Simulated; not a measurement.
**Course of a relaxation: ZrBr₃**

Recipe of this trial structure of ZrBr₃: random cell by space group and Wyckoff sites (P4mm, No. 99). Lengths were set from tabulated atomic sizes, so they are only a guess.

```xyz
4
Lattice="3.9798 0.0000 0.0000 0.0000 3.9798 0.0000 0.0000 0.0000 9.2165" Properties=species:S:1:pos:R:3 pbc="T T T"
Zr    1.9899    1.9899    1.9929
Br    1.9899    0.0000    6.5197
Br    0.0000    1.9899    6.5197
Br    1.9899    1.9899    4.0934
```

Method: DFT PBE, scalar-relativistic, plane waves, PAW. Cutoff 420 eV, Gaussian smearing, Γ-centred meshes. Cell and atoms relax first on a coarse mesh and then on a finer one. In between, the cell is made exact in the group found at 0.06 Å. In metals the finer mesh still leaves noise of several meV/atom or more. The steps can't lower the symmetry of their start. Collinear spin is switched on along the way, since trial moments persisted in a coarse test.

Steps on the 4×4×2 mesh (4 atoms, 31 steps). The free energy counts from the last step; some steps are skipped; the plane-wave basis is renewed at times, which shifts energy and pressure.

```
step  ΔF (meV/atom)  V (Å³/atom)  P (GPa)  largest force component (eV/Å)
   1         2006.5        36.49     8.66                           8.279
   4         1572.0        36.62     0.09                           0.613
   8          879.7        33.28     2.55                           3.176
  11          319.9        37.26     2.33                           0.602
  14          158.9        41.61     0.20                           0.120
  18          153.9        42.64     0.08                           0.392
  21          135.3        37.27     0.61                           0.226
  24           79.9        37.51     1.53                           0.035
  28           25.5        38.54    -0.23                           0.256
  31            0.0        38.01    -0.03                           0.007
```

The relaxed structure, after a last relaxation on the converged mesh:

```yaml
crystal:
  lattice:
    - [5.33165, 0.00000, 0.00000]
    - [0.00000, 5.33165, 0.00000]
    - [0.00000, 0.00000, 5.33165]
  atoms:
    - { symbol: Zr, position: [0.50000, 0.50000, 0.50000] }
    - { symbol: Br, position: [0.50000, 0.00000, 0.50000] }
    - { symbol: Br, position: [0.00000, 0.50000, 0.50000] }
    - { symbol: Br, position: [0.50000, 0.50000, 0.00000] }
```

The symmetry goes from P4mm (No. 99) to Pm-3m (No. 221). The end has the ReO3 type. The volume per atom grows by 3.8 %, from 36.5 to 37.9 Å³. The shortest distance goes from 2.10 Å (Zr–Br) to 2.67 Å (Zr–Br). The energy falls by about 2.0 eV/atom (the start's value is from the coarse mesh). The end is written in a standard setting, so origin, axes and order of atoms can differ from the start's. Zr is surrounded by 6 Br at 2.67 Å; around Br lie 2 Zr at 2.67 Å.

```
Volume per atom                             : 37.89 Å³
Density                                     : 3.63 g/cm³
Energy over the elements                    : −1.20 eV/atom
Gap on the 10×10×10 mesh of the 4-atom cell : 0 eV (a metal)
Net moment per atom                         : 0.06 μB
Moment by site                              : Zr 0.1 μB
```

Energies over the elements count from the elements' standard structures at the same level, with no fitted energy shifts. The references include crystalline Br.

The last run used collinear spin and Gaussian smearing of 0.10 eV. The reference form of Br is held partly by dispersion forces, which this level lacks. Another magnetic order may lie lower. Symmetry constrained the relaxation, so the result can be a saddle point. In all, the 5 runs took 7.6 min on 1 thread of Intel(R) Xeon(R) Processor @ 2.50GHz (Skylake/Cascade Lake), on a shared host. Another cell of ZrBr3 relaxed alike but without spin, in P6_3/mcm (a Materials Project cell), lies 221 meV/atom lower, so this cell isn't the stable form at this level. Site moments count only spheres around the atoms; the net moment includes the space between them.
